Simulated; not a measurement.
# KYbS2, one cell by several methods

```
K Yb S
1.0
     1.98075    1.14359    7.27000
    -1.98075    1.14359    7.27000
     0.00000   -2.28717    7.27000
K Yb S
1 1 2
Direct
  0.00000 0.00000 0.00000
  0.50000 0.50000 0.50000
  0.23346 0.23346 0.23346
  0.76654 0.76654 0.76654
```

Atoms are numbered in the order listed.

Structure: COD 2020016, as refined from experiment and not relaxed.

Semilocal functionals without a Hubbard term describe localised f shells poorly; where the shell is localised, the real material differs.

Spin–orbit coupling is left out, though it moves levels of the heavy atoms by tenths of an eV or more.

Methods: DFT, PBE, PAW with the program's default frozen-core files, scalar-relativistic; DFT, PBE, all-electron PAW with datasets made for the crystal, scalar-relativistic; DFT, PBE, all-electron LAPW, scalar-relativistic.

For PAW: a Γ-centred 12×12×12 k mesh, Fermi–Dirac smearing of 0.08 eV, cutoff 420 eV, no spin polarisation. The crystal-made all-electron datasets (AE datasets) take a cutoff of 280 eV at this cell. LAPW targets a basis error of 0.5 meV/atom. The runs share mesh, smearing and spin set-up. Plane-wave (PAW) pressures include the program's estimate of the Pulay term.

Stress and pressure are positive in compression.

Levels count from the Fermi level.

```csv
quantity,PAW,AE datasets,LAPW
pressure (GPa),2.26,2.26,2.26
stress xx (GPa),2.37,2.38,2.38
stress zz (GPa),2.02,2.02,2.02
"force on S3, z (eV/Å)",0.165,0.166,0.166
highest filled level at S0 (eV),-0.349,-0.351,-0.351
lowest empty level at S0 (eV),4.344,4.344,4.344
highest filled level at H0 (eV),-0.349,-0.350,-0.350
lowest empty level at H0 (eV),4.310,4.310,4.310
highest filled level at L (eV),-0.151,-0.151,-0.151
lowest empty level at L (eV),3.272,3.272,3.272
```

Cost: 3 timed runs behind this (inputs of 4 atoms) took 51 s to 3.6 min of wall time each, on one thread (processor not recorded). The program was a development build.
